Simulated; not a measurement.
**CsNbF6: a short molecular-dynamics run**

A trajectory of CsNbF6, a database structure with 8 atoms that was not relaxed first: 40 steps of 1 fs under a Langevin thermostat and barostat at 300 K and 0 GPa.

Method: DFT PBE, plane waves, PAW, scalar-relativistic, no spin polarisation.

## 1. Starting point

The cell holds 8 atoms (CsF6Nb): a = 5.281 Å, b = 5.281 Å, c = 5.281 Å, α = 95.96°, β = 95.96°, γ = 95.96°.

Structure file:

```
CELL_PARAMETERS angstrom
3.92336 2.26516 2.71400
-3.92336 2.26516 2.71400
0.00000 -4.53031 2.71400
ATOMIC_POSITIONS crystal
Cs 0.00000 0.00000 0.00000
F 0.20800 0.58090 0.30680
F 0.30680 0.20800 0.58090
F 0.58090 0.30680 0.20800
F 0.79200 0.41910 0.69320
F 0.69320 0.79200 0.41910
F 0.41910 0.69320 0.79200
Nb 0.50000 0.50000 0.50000
```

## 2. Molecular dynamics

The input, input.yaml:

```yaml
crystal:
  lattice:
    - [3.92336414, 2.26515534, 2.714004]
    - [-3.92336414, 2.26515534, 2.714004]
    - [0.0, -4.53031068, 2.714004]
  atoms:
    - { symbol: Cs, position: [0.0, 0.0, 0.0] }
    - { symbol: F, position: [0.208, 0.5809, 0.3068] }
    - { symbol: F, position: [0.3068, 0.208, 0.5809] }
    - { symbol: F, position: [0.5809, 0.3068, 0.208] }
    - { symbol: F, position: [0.792, 0.4191, 0.6932] }
    - { symbol: F, position: [0.6932, 0.792, 0.4191] }
    - { symbol: F, position: [0.4191, 0.6932, 0.792] }
    - { symbol: Nb, position: [0.5, 0.5, 0.5] }
kpoints:
  mp_grid: { grid: [3, 3, 3] }
magnetization:
  spin_polarized: false
scf:
  occupations: { method: gaussian, width: 0.1 }
hamiltonian:
  pseudopotentials: { kind: paw }
  xc: pbe
basis:
  ecutwfc: 420
md:
  timestep: 1.0
  n_steps: 40
  ensemble: npt_langevin
  temperature: 300.0
  initial_velocities: maxwell_boltzmann
  seed: 850080
  pressure: 0.0
```

Started as:

```
> dft run input.yaml --threads 2 --pin off --max-ram 2560MiB --backend cpu --events-out ev --progress --plain --runs-dir out
```

What it wrote:

```text
Warning: md: disabling space-group detection — thermal motion breaks the input geometry's symmetry, so no spatial operation reduces the k-mesh or symmetrises the density; time reversal is kept, so that k and −k are solved as one point where they differ and the mesh holds both, and exact exchange and, on two spinor components, a DFT+U term hold to it where the run has them: on two components no moment then forms, and a state that bears one, which a typed moment (crystal.atoms[].spin; refused beside efield: under a hybrid functional) reaches, can lie lower, under hf by electronvolts; crystal.symmetry.detect: false (a key that needs symmetry detection or time reversal refuses this as the deck is read) with time_reversal: false beside it drops time reversal too
Warning: RAYON_NUM_THREADS=2 ignored (pool sized by the plan → 2); use --threads N
Engine: dft, aarch64-unknown-linux-gnu
Pseudopotentials: kind: paw
Pseudopotential: Cs, paw, valence charge 9, recommended cutoff 420 eV (normal), Cs.paw
Pseudopotential: F, paw, valence charge 7, recommended cutoff 420 eV (normal), F.paw
Pseudopotential: Nb, paw, valence charge 13, recommended cutoff 420 eV (normal), Nb.paw
Functional definition: PBE
  parameter kappa = 0.804
  parameter beta = 0.06672455060314922
  exchange = pbe_x(kappa = kappa, mu = beta*pi^2/3)
  correlation = pbe_c(beta = beta)
Crystal: 8 atoms, lattice volume = 144.717 Å³
Basis set: ecut = 420 eV (smoothed over ±3.0 %; plane waves to 437.0 eV, density to 1747.9 eV), 2967 PW (Γ), exchange–correlation on 80×80×80 points (8 copies of the dense FFT grid, shifted against one another)
Bands: 40, of which v1, the nominal top of the filled ones, is band 32 counted from 1 (31 counted from 0)
Symmetry: 1 space group operations
k-points: 14 of 27 (time reversal used)
Non-local potential: Cs, projectors of the file, l = 0: 3, l = 1: 2, l = 2: 2, l = 3: 2
Non-local potential: F, projectors of the file, l = 0: 2, l = 1: 2, l = 2: 1
Non-local potential: Nb, projectors of the file, l = 0: 3, l = 1: 2, l = 2: 2, l = 3: 1
PAW form: soft (Blöchl's): semilocal exchange-correlation on the pseudo side does not see the compensation charge
PAW one-centre angular grid: Cs, 194 points (default); XC on 64 Gauss nodes
PAW one-centre angular grid: F, 110 points (default); XC on 64 Gauss nodes
PAW one-centre angular grid: Nb, 590 points (default); XC on 64 Gauss nodes
Initial density: superposition of atomic densities (neutral atoms: chi_scale 0, normalization atom), corrected by the library's trained network
Initial wavefunctions: pseudopotential atomic-orbital guess
Functional: x = pbe(κ = 0.804, μ = 0.2195149727645171), c = pbe(β = 0.06672455060314922)
SCF iter   1: F=—  HF=-15081.934112 eV  |F-HF|=—  |Δ(HF+E_count)|=         —  Δρ=8.23e-4  dr2=3.84e-4  ethr=1.77e-3  ⟨swp⟩=6.7  Hψ=2399  notcnv=0  defer=3
preconditioner: auto → Resta (q_TF=auto, 2.381 Å⁻¹)  ε∞=3.4  [insulator: Δε(μ)=6.129 eV  Ē_g=14.879 eV  σ=0.100 eV  W_gap=1.00  n_scr=26 (ndim 8)  ℏωp=23.1 eV  f_vac=0.190  D(μ)=0.00/eV (n_scr^D=0)  ε∞_Penn≈3.4]
SCF iter   2: F=—  HF=-15081.935932 eV  |F-HF|=—  |Δ(HF+E_count)|=   1.82e-3  Δρ=4.17e-4  dr2=1.12e-4  ethr=5.99e-7  ⟨swp⟩=3.0  Hψ=1421  notcnv=0  defer=4
SCF iter   3: F=—  HF=-15081.936201 eV  |F-HF|=—  |Δ(HF+E_count)|=   2.69e-4  Δρ=3.40e-4  dr2=1.30e-4  ethr=1.74e-7  ⟨swp⟩=2.0  Hψ=910  notcnv=0  defer=4
SCF iter   4: F=—  HF=-15081.936172 eV  |F-HF|=—  |Δ(HF+E_count)|=   2.89e-5  Δρ=7.97e-5  dr2=7.20e-6  ethr=1.74e-7  ⟨swp⟩=2.9  Hψ=1053  notcnv=0  defer=4
SCF iter   5: F=—  HF=-15081.936209 eV  |F-HF|=—  |Δ(HF+E_count)|=   3.64e-5  Δρ=2.15e-5  dr2=6.99e-7  ethr=1.12e-8  ⟨swp⟩=2.0  Hψ=810  notcnv=0  defer=4
SCF iter   6: F=—  HF=-15081.936209 eV  |F-HF|=—  |Δ(HF+E_count)|=   1.22e-7  Δρ=4.98e-6  dr2=4.00e-8  ethr=1.09e-9  ⟨swp⟩=2.2  Hψ=765  notcnv=0  defer=4
SCF iter   7: F=—  HF=-15081.936209 eV  |F-HF|=—  |Δ(HF+E_count)|=   1.64e-8  Δρ=5.38e-6  dr2=2.59e-8  ethr=1.25e-11  ⟨swp⟩=5.0  Hψ=2004  notcnv=0
SCF iter   8: F=-15081.936209 eV  HF=-15081.936209 eV  |F-HF|=3.44e-10  |Δ(HF+E_count)|=   6.11e-9  Δρ=1.18e-6  dr2=1.16e-9  ethr=1.25e-11  ⟨swp⟩=2.6  Hψ=1950  notcnv=0
SCF 1 converged in 8 iterations: F = -15081.936209 eV  dr2 = 1.16e-9
md step     0: t =     0.00 fs  T =   262.5 K  F+E_penalty+E_count = -15081.93620904 eV  E_kin = 0.271446 eV  conserved = -15081.79337098 eV  P_inst = 7.5211 GPa  V = 144.7166 Å³  selection 1  (8 SCF iters)
Crystal: 8 atoms, lattice volume = 144.806 Å³
Initial density: handed on by an earlier stage of this run
Initial wavefunctions: those handed on with the density
iter 1 solved again at ethr=6.60e-7 eV; its pass at ethr=3.10e-3 eV (dr2=4.22e-4 eV) is discarded
SCF iter   1: F=—  HF=-15081.934747 eV  |F-HF|=—  |Δ(HF+E_count)|=         —  Δρ=6.11e-4  dr2=3.77e-4  ethr=6.60e-7  ⟨swp⟩=2.9  Hψ=2779  notcnv=0
preconditioner: auto → Resta (q_TF=auto, 2.381 Å⁻¹)  ε∞=3.4  [insulator: Δε(μ)=6.132 eV  Ē_g=14.883 eV  σ=0.100 eV  W_gap=1.00  n_scr=26 (ndim 8)  ℏωp=23.1 eV  f_vac=0.191  D(μ)=0.00/eV (n_scr^D=0)  ε∞_Penn≈3.4]
SCF iter   2: F=—  HF=-15081.934675 eV  |F-HF|=—  |Δ(HF+E_count)|=   7.23e-5  Δρ=3.49e-4  dr2=8.37e-5  ethr=5.89e-7  ⟨swp⟩=2.5  Hψ=810  notcnv=0
SCF iter   3: F=—  HF=-15081.934693 eV  |F-HF|=—  |Δ(HF+E_count)|=   1.84e-5  Δρ=1.32e-4  dr2=3.02e-5  ethr=1.31e-7  ⟨swp⟩=2.1  Hψ=837  notcnv=0
SCF iter   4: F=—  HF=-15081.934684 eV  |F-HF|=—  |Δ(HF+E_count)|=   9.18e-6  Δρ=2.96e-5  dr2=1.51e-6  ethr=4.72e-8  ⟨swp⟩=2.5  Hψ=761  notcnv=0
SCF iter   5: F=—  HF=-15081.934687 eV  |F-HF|=—  |Δ(HF+E_count)|=   2.98e-6  Δρ=7.23e-6  dr2=5.51e-8  ethr=2.37e-9  ⟨swp⟩=2.4  Hψ=878  notcnv=0
SCF iter   6: F=—  HF=-15081.934687 eV  |F-HF|=—  |Δ(HF+E_count)|=   4.99e-8  Δρ=5.16e-6  dr2=2.46e-8  ethr=1.25e-11  ⟨swp⟩=5.0  Hψ=2109  notcnv=0
SCF iter   7: F=-15081.934687 eV  HF=-15081.934687 eV  |F-HF|=7.46e-10  |Δ(HF+E_count)|=   3.14e-9  Δρ=1.71e-6  dr2=2.89e-9  ethr=1.25e-11  ⟨swp⟩=2.9  Hψ=2064  notcnv=0
SCF 2 converged in 7 iterations: F = -15081.934687 eV  dr2 = 2.89e-9
md step     1: t =     1.00 fs  T =   228.4 K  F+E_penalty+E_count = -15081.93468724 eV  E_kin = 0.236226 eV  conserved = -15081.79332873 eV  P_inst = 7.5116 GPa  V = 144.8062 Å³  selection 1  (7 SCF iters)
Crystal: 8 atoms, lattice volume = 145.050 Å³
iter 1 solved again at ethr=6.55e-7 eV; its pass at ethr=3.10e-3 eV (dr2=4.19e-4 eV) is discarded
SCF iter   1: F=—  HF=-15081.946756 eV  |F-HF|=—  |Δ(HF+E_count)|=         —  Δρ=6.09e-4  dr2=3.64e-4  ethr=6.55e-7  ⟨swp⟩=2.9  Hψ=2744  notcnv=0
preconditioner: auto → Resta (q_TF=auto, 2.381 Å⁻¹)  ε∞=3.4  [insulator: Δε(μ)=6.111 eV  Ē_g=14.868 eV  σ=0.100 eV  W_gap=1.00  n_scr=26 (ndim 8)  ℏωp=23.1 eV  f_vac=0.192  D(μ)=0.00/eV (n_scr^D=0)  ε∞_Penn≈3.4]
SCF iter   2: F=—  HF=-15081.946683 eV  |F-HF|=—  |Δ(HF+E_count)|=   7.34e-5  Δρ=3.38e-4  dr2=7.93e-5  ethr=5.69e-7  ⟨swp⟩=2.6  Hψ=832  notcnv=0
SCF iter   3: F=—  HF=-15081.946701 eV  |F-HF|=—  |Δ(HF+E_count)|=   1.87e-5  Δρ=1.32e-4  dr2=2.93e-5  ethr=1.24e-7  ⟨swp⟩=2.1  Hψ=913  notcnv=0
SCF iter   4: F=—  HF=-15081.946694 eV  |F-HF|=—  |Δ(HF+E_count)|=   6.86e-6  Δρ=3.09e-5  dr2=1.87e-6  ethr=4.59e-8  ⟨swp⟩=2.4  Hψ=784  notcnv=0
SCF iter   5: F=—  HF=-15081.946696 eV  |F-HF|=—  |Δ(HF+E_count)|=   1.92e-6  Δρ=8.33e-6  dr2=8.21e-8  ethr=2.93e-9  ⟨swp⟩=2.6  Hψ=970  notcnv=0
SCF iter   6: F=—  HF=-15081.946696 eV  |F-HF|=—  |Δ(HF+E_count)|=   6.25e-8  Δρ=5.34e-6  dr2=2.86e-8  ethr=1.28e-10  ⟨swp⟩=2.0  Hψ=854  notcnv=0
SCF iter   7: F=-15081.946696 eV  HF=-15081.946696 eV  |F-HF|=1.60e-9  |Δ(HF+E_count)|=   2.86e-9  Δρ=2.09e-6  dr2=4.28e-9  ethr=1.25e-11  ⟨swp⟩=3.0  Hψ=2167  notcnv=0
SCF 3 converged in 7 iterations: F = -15081.946696 eV  dr2 = 4.28e-9
md step     2: t =     2.00 fs  T =   210.1 K  F+E_penalty+E_count = -15081.94669640 eV  E_kin = 0.217218 eV  conserved = -15081.79344642 eV  P_inst = 7.2722 GPa  V = 145.0498 Å³  selection 1  (7 SCF iters)
[... from here on, the SCF cycles and remarks between the steps are left out ...]
md step     3: t =     3.00 fs  T =   212.7 K  F+E_penalty+E_count = -15081.96906281 eV  E_kin = 0.219938 eV  conserved = -15081.79363755 eV  P_inst = 6.8427 GPa  V = 145.4256 Å³  selection 1  (7 SCF iters)
md step     4: t =     4.00 fs  T =   248.3 K  F+E_penalty+E_count = -15081.99680954 eV  E_kin = 0.256797 eV  conserved = -15081.79380412 eV  P_inst = 6.2877 GPa  V = 145.9136 Å³  selection 1  (7 SCF iters)
md step     5: t =     5.00 fs  T =   253.3 K  F+E_penalty+E_count = -15082.02655594 eV  E_kin = 0.261961 eV  conserved = -15081.79406829 eV  P_inst = 5.5860 GPa  V = 146.4863 Å³  selection 1  (5 SCF iters)
md step     6: t =     6.00 fs  T =   257.7 K  F+E_penalty+E_count = -15082.05521728 eV  E_kin = 0.266494 eV  conserved = -15081.79421691 eV  P_inst = 4.7850 GPa  V = 147.1661 Å³  selection 1  (5 SCF iters)
```

## 3. More of the same log

Output, continued:

```text
md step     7: t =     7.00 fs  T =   247.0 K  F+E_penalty+E_count = -15082.08044117 eV  E_kin = 0.255415 eV  conserved = -15081.79435971 eV  P_inst = 3.9030 GPa  V = 147.9714 Å³  selection 1  (5 SCF iters)
md step     8: t =     8.00 fs  T =   275.0 K  F+E_penalty+E_count = -15082.10027716 eV  E_kin = 0.284401 eV  conserved = -15081.79450762 eV  P_inst = 2.9961 GPa  V = 148.8875 Å³  selection 1  (5 SCF iters)
md step     9: t =     9.00 fs  T =   252.6 K  F+E_penalty+E_count = -15082.11274035 eV  E_kin = 0.261239 eV  conserved = -15081.79450712 eV  P_inst = 2.0390 GPa  V = 149.8962 Å³  selection 1  (5 SCF iters)
md step    10: t =    10.00 fs  T =   269.7 K  F+E_penalty+E_count = -15082.11659262 eV  E_kin = 0.278908 eV  conserved = -15081.79463497 eV  P_inst = 1.1102 GPa  V = 150.9545 Å³  selection 1  (8 SCF iters)
md step    11: t =    11.00 fs  T =   262.7 K  F+E_penalty+E_count = -15082.11050100 eV  E_kin = 0.271633 eV  conserved = -15081.79466260 eV  P_inst = 0.1657 GPa  V = 152.0588 Å³  selection 1  (5 SCF iters)
md step    12: t =    12.00 fs  T =   253.6 K  F+E_penalty+E_count = -15082.09491971 eV  E_kin = 0.262221 eV  conserved = -15081.79463672 eV  P_inst = -0.7516 GPa  V = 153.1896 Å³  selection 1  (5 SCF iters)
md step    13: t =    13.00 fs  T =   240.6 K  F+E_penalty+E_count = -15082.07158949 eV  E_kin = 0.248797 eV  conserved = -15081.79433200 eV  P_inst = -1.5811 GPa  V = 154.2376 Å³  selection 1  (5 SCF iters)
md step    14: t =    14.00 fs  T =   231.7 K  F+E_penalty+E_count = -15082.04389837 eV  E_kin = 0.239582 eV  conserved = -15081.79414323 eV  P_inst = -2.2879 GPa  V = 155.1840 Å³  selection 1  (5 SCF iters)
md step    15: t =    15.00 fs  T =   209.7 K  F+E_penalty+E_count = -15082.01447415 eV  E_kin = 0.216814 eV  conserved = -15081.79390383 eV  P_inst = -2.8908 GPa  V = 156.0647 Å³  selection 1  (5 SCF iters)
md step    16: t =    16.00 fs  T =   216.1 K  F+E_penalty+E_count = -15081.98628714 eV  E_kin = 0.223501 eV  conserved = -15081.79374193 eV  P_inst = -3.3564 GPa  V = 156.8389 Å³  selection 1  (5 SCF iters)
md step    17: t =    17.00 fs  T =   216.2 K  F+E_penalty+E_count = -15081.96032362 eV  E_kin = 0.223617 eV  conserved = -15081.79363455 eV  P_inst = -3.7329 GPa  V = 157.4958 Å³  selection 1  (5 SCF iters)
md step    18: t =    18.00 fs  T =   198.7 K  F+E_penalty+E_count = -15081.93724955 eV  E_kin = 0.205458 eV  conserved = -15081.79354785 eV  P_inst = -4.0429 GPa  V = 158.0814 Å³  selection 1  (5 SCF iters)
md step    19: t =    19.00 fs  T =   205.9 K  F+E_penalty+E_count = -15081.92095634 eV  E_kin = 0.212886 eV  conserved = -15081.79345316 eV  P_inst = -4.2252 GPa  V = 158.5342 Å³  selection 2  (11 SCF iters)
md step    20: t =    20.00 fs  T =   222.1 K  F+E_penalty+E_count = -15081.91278747 eV  E_kin = 0.229631 eV  conserved = -15081.79344196 eV  P_inst = -4.2874 GPa  V = 158.8363 Å³  selection 2  (7 SCF iters)
md step    21: t =    21.00 fs  T =   226.0 K  F+E_penalty+E_count = -15081.91266553 eV  E_kin = 0.233653 eV  conserved = -15081.79344585 eV  P_inst = -4.2604 GPa  V = 159.0511 Å³  selection 2  (6 SCF iters)
md step    22: t =    22.00 fs  T =   224.3 K  F+E_penalty+E_count = -15081.91991034 eV  E_kin = 0.231942 eV  conserved = -15081.79348050 eV  P_inst = -4.1454 GPa  V = 159.1903 Å³  selection 2  (5 SCF iters)
md step    23: t =    23.00 fs  T =   245.1 K  F+E_penalty+E_count = -15081.93161762 eV  E_kin = 0.253408 eV  conserved = -15081.79352284 eV  P_inst = -3.9459 GPa  V = 159.2895 Å³  selection 2  (5 SCF iters)
md step    24: t =    24.00 fs  T =   308.7 K  F+E_penalty+E_count = -15081.94751508 eV  E_kin = 0.319268 eV  conserved = -15081.79364616 eV  P_inst = -3.6377 GPa  V = 159.3233 Å³  selection 2  (5 SCF iters)
md step    25: t =    25.00 fs  T =   320.0 K  F+E_penalty+E_count = -15081.96632508 eV  E_kin = 0.330880 eV  conserved = -15081.79374081 eV  P_inst = -3.2840 GPa  V = 159.2867 Å³  selection 2  (5 SCF iters)
md step    26: t =    26.00 fs  T =   344.9 K  F+E_penalty+E_count = -15081.98706926 eV  E_kin = 0.356621 eV  conserved = -15081.79387610 eV  P_inst = -2.8428 GPa  V = 159.1988 Å³  selection 2  (5 SCF iters)
md step    27: t =    27.00 fs  T =   352.2 K  F+E_penalty+E_count = -15082.00810254 eV  E_kin = 0.364181 eV  conserved = -15081.79396660 eV  P_inst = -2.3418 GPa  V = 159.0562 Å³  selection 2  (5 SCF iters)
md step    28: t =    28.00 fs  T =   356.7 K  F+E_penalty+E_count = -15082.02760389 eV  E_kin = 0.368872 eV  conserved = -15081.79417231 eV  P_inst = -1.7652 GPa  V = 158.8326 Å³  selection 2  (5 SCF iters)
md step    29: t =    29.00 fs  T =   372.5 K  F+E_penalty+E_count = -15082.04372702 eV  E_kin = 0.385204 eV  conserved = -15081.79428984 eV  P_inst = -1.1006 GPa  V = 158.5285 Å³  selection 2  (5 SCF iters)
md step    30: t =    30.00 fs  T =   383.9 K  F+E_penalty+E_count = -15082.05378375 eV  E_kin = 0.396987 eV  conserved = -15081.79443383 eV  P_inst = -0.3740 GPa  V = 158.1648 Å³  selection 2  (8 SCF iters)
md step    31: t =    31.00 fs  T =   367.5 K  F+E_penalty+E_count = -15082.05615711 eV  E_kin = 0.380021 eV  conserved = -15081.79442119 eV  P_inst = 0.3793 GPa  V = 157.7647 Å³  selection 2  (5 SCF iters)
md step    32: t =    32.00 fs  T =   352.0 K  F+E_penalty+E_count = -15082.05116277 eV  E_kin = 0.364034 eV  conserved = -15081.79425897 eV  P_inst = 1.1144 GPa  V = 157.4314 Å³  selection 2  (5 SCF iters)
md step    33: t =    33.00 fs  T =   353.9 K  F+E_penalty+E_count = -15082.03980568 eV  E_kin = 0.365939 eV  conserved = -15081.79420043 eV  P_inst = 1.8274 GPa  V = 157.1792 Å³  selection 2  (5 SCF iters)
md step    34: t =    34.00 fs  T =   357.2 K  F+E_penalty+E_count = -15082.02322085 eV  E_kin = 0.369398 eV  conserved = -15081.79405872 eV  P_inst = 2.5088 GPa  V = 157.0112 Å³  selection 2  (5 SCF iters)
md step    35: t =    35.00 fs  T =   329.2 K  F+E_penalty+E_count = -15082.00295765 eV  E_kin = 0.340447 eV  conserved = -15081.79398258 eV  P_inst = 3.1225 GPa  V = 156.9127 Å³  selection 2  (5 SCF iters)
md step    36: t =    36.00 fs  T =   335.3 K  F+E_penalty+E_count = -15081.97947177 eV  E_kin = 0.346738 eV  conserved = -15081.79392151 eV  P_inst = 3.7214 GPa  V = 156.8693 Å³  selection 2  (5 SCF iters)
md step    37: t =    37.00 fs  T =   297.4 K  F+E_penalty+E_count = -15081.95498376 eV  E_kin = 0.307539 eV  conserved = -15081.79371392 eV  P_inst = 4.1982 GPa  V = 156.9242 Å³  selection 2  (5 SCF iters)
md step    38: t =    38.00 fs  T =   272.1 K  F+E_penalty+E_count = -15081.93415130 eV  E_kin = 0.281413 eV  conserved = -15081.79350446 eV  P_inst = 4.5241 GPa  V = 157.1181 Å³  selection 2  (5 SCF iters)
md step    39: t =    39.00 fs  T =   254.7 K  F+E_penalty+E_count = -15081.91759336 eV  E_kin = 0.263373 eV  conserved = -15081.79347308 eV  P_inst = 4.7340 GPa  V = 157.4444 Å³  selection 2  (5 SCF iters)
Crystal: 8 atoms, lattice volume = 157.892 Å³
iter 1 solved again at ethr=5.48e-7 eV; its pass at ethr=3.10e-3 eV (dr2=3.50e-4 eV) is discarded
SCF iter   1: F=—  HF=-15081.906957 eV  |F-HF|=—  |Δ(HF+E_count)|=         —  Δρ=6.01e-4  dr2=3.11e-4  ethr=5.48e-7  ⟨swp⟩=2.9  Hψ=2862  notcnv=0
preconditioner: auto → Resta (q_TF=auto, 2.347 Å⁻¹)  ε∞=3.3  [insulator: Δε(μ)=5.730 eV  Ē_g=14.596 eV  σ=0.100 eV  W_gap=1.00  n_scr=32 (ndim 8)  ℏωp=22.1 eV  f_vac=0.240  D(μ)=0.00/eV (n_scr^D=0)  ε∞_Penn≈3.3]
SCF iter   2: F=—  HF=-15081.906907 eV  |F-HF|=—  |Δ(HF+E_count)|=   5.02e-5  Δρ=3.33e-4  dr2=7.41e-5  ethr=4.86e-7  ⟨swp⟩=2.7  Hψ=829  notcnv=0
SCF iter   3: F=—  HF=-15081.906882 eV  |F-HF|=—  |Δ(HF+E_count)|=   2.51e-5  Δρ=1.34e-4  dr2=2.80e-5  ethr=1.16e-7  ⟨swp⟩=2.2  Hψ=900  notcnv=0
SCF iter   4: F=—  HF=-15081.906874 eV  |F-HF|=—  |Δ(HF+E_count)|=   7.28e-6  Δρ=2.92e-5  dr2=1.58e-6  ethr=4.37e-8  ⟨swp⟩=2.6  Hψ=826  notcnv=0
SCF iter   5: F=—  HF=-15081.906875 eV  |F-HF|=—  |Δ(HF+E_count)|=   6.05e-7  Δρ=8.76e-6  dr2=9.81e-8  ethr=2.46e-9  ⟨swp⟩=2.1  Hψ=853  notcnv=0
SCF iter   6: F=—  HF=-15081.906875 eV  |F-HF|=—  |Δ(HF+E_count)|=   3.79e-8  Δρ=8.48e-6  dr2=7.60e-8  ethr=1.53e-10  ⟨swp⟩=2.0  Hψ=952  notcnv=0
SCF iter   7: F=-15081.906875 eV  HF=-15081.906875 eV  |F-HF|=3.89e-10  |Δ(HF+E_count)|=   1.41e-8  Δρ=1.35e-6  dr2=2.35e-9  ethr=1.25e-11  ⟨swp⟩=3.0  Hψ=2360  notcnv=0
SCF 41 converged in 7 iterations: F = -15081.906875 eV  dr2 = 2.35e-9
md step    40: t =    40.00 fs  T =   229.3 K  F+E_penalty+E_count = -15081.90687504 eV  E_kin = 0.237141 eV  conserved = -15081.79339920 eV  P_inst = 4.8125 GPa  V = 157.8924 Å³  selection 2  (7 SCF iters)
Basis set: ecut = 420 eV, 3099 PW (Γ), exchange–correlation on 80×80×80 points (8 copies of the dense FFT grid, shifted against one another)
Initial wavefunctions: pseudopotential atomic-orbital guess (no wavefunctions were taken with the density)
iter 1 solved again at ethr=5.63e-7 eV; its pass at ethr=3.10e-3 eV (dr2=3.60e-4 eV) is discarded
SCF iter   1: F=—  HF=-15081.908261 eV  |F-HF|=—  |Δ(HF+E_count)|=         —  Δρ=2.23e-5  dr2=1.25e-7  ethr=5.63e-7  ⟨swp⟩=3.0  Hψ=3766  notcnv=0
eigensolver tolerance schedule: the retry pair's looser diagonalisation over-reported the residual by 2877.70 of it (diagonalisation noise at 1.10 of the residual, at the tolerance the schedule requests for it); recorded, not acted on — ethr = c·dr2/N_el stays at c = 1.0e-1
preconditioner: auto → Resta (q_TF=auto, 2.347 Å⁻¹)  ε∞=3.3  [insulator: Δε(μ)=5.725 eV  Ē_g=14.596 eV  σ=0.100 eV  W_gap=1.00  n_scr=32 (ndim 8)  ℏωp=22.1 eV  f_vac=0.240  D(μ)=0.00/eV (n_scr^D=0)  ε∞_Penn≈3.3]
SCF iter   2: F=—  HF=-15081.908246 eV  |F-HF|=—  |Δ(HF+E_count)|=   1.42e-5  Δρ=9.35e-6  dr2=3.97e-8  ethr=1.96e-10  ⟨swp⟩=2.4  Hψ=1071  notcnv=0
SCF iter   3: F=-15081.908246 eV  HF=-15081.908246 eV  |F-HF|=6.54e-9  |Δ(HF+E_count)|=   2.37e-8  Δρ=4.69e-6  dr2=5.51e-9  ethr=1.25e-11  ⟨swp⟩=2.9  Hψ=2096  notcnv=0
SCF 42 converged in 3 iterations: F = -15081.908246 eV  dr2 = 5.51e-9
SCF converged after 3 iterations
Free energy (F): -15081.908246 eV
Harris-Foulkes:  -15081.908246 eV  (|F-HF|=6.54e-9)
Internal energy: -15081.908246 eV  (E = F + TS)
E sigma→0 (E₀):  -15081.908246 eV
Fermi energy:    2.743498 eV
--- Per-component energies (eV) ---
  E_band       = -639.073094
  E_kinetic    = 1775.792621
  E_local      = -6733.424887  (includes V_loc(G=0)·N_el)
  E_nonlocal   = 582.916538
  E_hartree    = 2605.157438
  E_xc         = -829.014357
  E_vxc        = -953.149020  (∫ρ·V_xc dr)
  E_paw        = -9340.686026  (= ΣΔE_a)
  E_vpaw       = -521.536451  (= ΣTr[D̂ρ^β])
  E_aug_tail   = 0.012441  (compensation charges beyond the density's cutoff)
  E_ewald      = -3142.662014
  E_smearing   = -0.000000  (= −TS)
  E_closure    = -0.000000  (closes the sum)
  Σ components = -15081.908246   (vs F -15081.908246, Δ=0.00e0)
--- Forces (eV/Å), atoms counted from 1 ---
  atom   1  Cs     0.02357803    -0.03606594     0.08444124
  atom   2  F     -1.33837293     0.75716528    -1.28953899
  atom   3  F      0.13758657    -0.82576290    -0.46920487
  atom   4  F     -0.05019626     0.66799059    -0.16802021
  atom   5  F      0.63729658    -0.34626447     0.85711850
  atom   6  F      0.13021342     0.81790210     0.59468307
  atom   7  F     -0.70205062    -0.91053111     1.12883327
  atom   8  Nb     1.16194609    -0.12443523    -0.73830656
  max |Σ_I F_I| component: 5.46e-6 eV/Å
--- Stress (GPa, compression-positive) ---
        4.243024      -0.370808       1.254093
       -0.370808       4.693252      -0.710094
        1.254093      -0.710094       5.021614
  P = ⅓ Tr σ = 4.6526 GPa (46.526 kbar)
--- MD trajectory: 40 steps, t = 0.0 → 40.0 fs ---
  final state: T = 229.3 K   F+E_penalty+E_count = -15081.90687504 eV   E_kin = 0.237141 eV
  conserved energy: peak-to-peak 1.334e-3 eV (1.667e-4 eV/atom) at the most on one of 2 selections of grids, which stood over 18.0 fs
  cell: V = 157.8924 Å³ at the end; means of 41 rows, the approach among them: V = 154.6406 Å³, P_inst = 0.7831 GPa
  mean static stress (GPa): xx -0.3912  yy 1.4105  zz 0.7425  yz 0.1487  xz 0.2914  xy -0.1970
  the result is of one more SCF, on plane waves selected at the last cell: its energy does not rank with the rows'
```

It took 2 min on 2 threads of Arm Neoverse V2, shared host; peak memory 0.51 GiB.

(Part 1 of 2 ends here.)
